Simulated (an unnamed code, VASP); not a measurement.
## Cu2O (Cuprite) in VASP and in the unnamed code

Contents of INCAR:

```
PREC = Accurate
ENCUT = 500
EDIFF = 1E-6
ISMEAR = -1
SIGMA = 0.05
LREAL = F
LASPH = T
NELM = 60
ALGO = Normal
ISIF = 2
LWAVE = F
LCHARG = F
LMAXMIX = 4
GGA = PE
NBANDS = 37
```

File KPOINTS:

```
Automatic mesh
0
Gamma
  6 6 6
```

File POSCAR:

```
Cu2O
1.0
    4.2600000000      0.0000000000      0.0000000000
    0.0000000000      4.2600000000      0.0000000000
    0.0000000000      0.0000000000      4.2600000000
Cu O
4 2
Direct
    0.7500000000      0.2500000000      0.7500000000
    0.7500000000      0.7500000000      0.2500000000
    0.2500000000      0.7500000000      0.7500000000
    0.2500000000      0.2500000000      0.2500000000
    0.5000000000      0.5000000000      0.5000000000
    0.0000000000      0.0000000000      0.0000000000
```

File KPOINTS_OPT:

```
path GXMGRX,MR
10
line-mode
reciprocal
 0.0000000000  0.0000000000  0.0000000000  G
 0.0000000000  0.5000000000  0.0000000000  X

 0.0000000000  0.5000000000  0.0000000000  X
 0.5000000000  0.5000000000  0.0000000000  M

 0.5000000000  0.5000000000  0.0000000000  M
 0.0000000000  0.0000000000  0.0000000000  G

 0.0000000000  0.0000000000  0.0000000000  G
 0.5000000000  0.5000000000  0.5000000000  R

 0.5000000000  0.5000000000  0.5000000000  R
 0.0000000000  0.5000000000  0.0000000000  X

 0.5000000000  0.5000000000  0.0000000000  M
 0.5000000000  0.5000000000  0.5000000000  R
```

input.yaml

```yaml
crystal:
  lattice:
    - [4.26, 0.0, 0.0]
    - [0.0, 4.26, 0.0]
    - [0.0, 0.0, 4.26]
  atoms:
    - { symbol: Cu, position: [0.75, 0.25, 0.75] }
    - { symbol: Cu, position: [0.75, 0.75, 0.25] }
    - { symbol: Cu, position: [0.25, 0.75, 0.75] }
    - { symbol: Cu, position: [0.25, 0.25, 0.25] }
    - { symbol: O, position: [0.5, 0.5, 0.5] }
    - { symbol: O, position: [0.0, 0.0, 0.0] }
hamiltonian:
  xc: pbe
  pseudopotentials: { kind: paw }
kpoints:
  mp_grid: { grid: [6, 6, 6] }
  band_path:
    path:
      - [[0.0, 0.0, 0.0], [0.0, 0.5, 0.0], [0.5, 0.5, 0.0], [0.0, 0.0, 0.0], [0.5, 0.5, 0.5], [0.0, 0.5, 0.0]]
      - [[0.5, 0.5, 0.0], [0.5, 0.5, 0.5]]
    npoints: 14
scf:
  occupations: { method: fermi_dirac, width: 0.05 }
  n_extra_bands: 15
output:
  forces: true
  stress: true
  eigenvalues: true
  fatbands: false
  write_density: true
  write_potential: true
  elf: true
  volumetric_format: npy
```

Alike in both runs: task band structure; functional PBE; k mesh 6 × 6 × 6; occupations fermi-dirac, width 0.05 eV; no spin polarisation.

|  | VASP | unnamed code |
| --- | --- | --- |
| version | VASP 6.6.1 | unnamed code |
| potentials or method | VASP PAW PBE potentials, release 54 (Cu, O) | unnamed-code PAW |
| plane-wave cutoff (eV) | 500 | 420 |
| valence electrons in the cell | 56 | 88 |

The unnamed code gave:

```
gap on the k mesh at the Fermi level (eV) : 0.53
least direct gap on the mesh (eV)         : 0.53
gap along the band path (eV)              : 0.53
pressure (GPa)                            : 3.2
```

**Question.** Which values does VASP return?

**Answer.** gap on the k mesh at the Fermi level (eV): 0.54; least direct gap on the mesh (eV): 0.54; gap along the band path (eV): 0.54; pressure (GPa): 3.8.

The two sets of potentials don't hold the same shells in valence.

Caveats: the pressure holds a Pulay correction of +0.4 GPa for the finite cutoff (unnamed code). PBE gaps usually lie below the measured ones, often by a third to a half.

Time and hardware:

|  | VASP | unnamed code |
| --- | --- | --- |
| wall time | not given | 14 s |
| run on | 1 core | 2 threads |
| processor | Intel Xeon Platinum 8559C (Emerald Rapids) | Intel Xeon at 2.5 GHz (Skylake/Cascade Lake) |
| launch command | `mpirun -np 1 vasp_std > vasp.out` | `dft run input.yaml --threads 2 --pin off --max-ram 5632MiB --backend cpu --events-out ev --progress --plain --runs-dir out` |

Each time is that of a single run on a host shared with other jobs, which can slow it. A run may also have computed things that aren't shown. The unnamed code was a development build. These times show the scale of the cost.
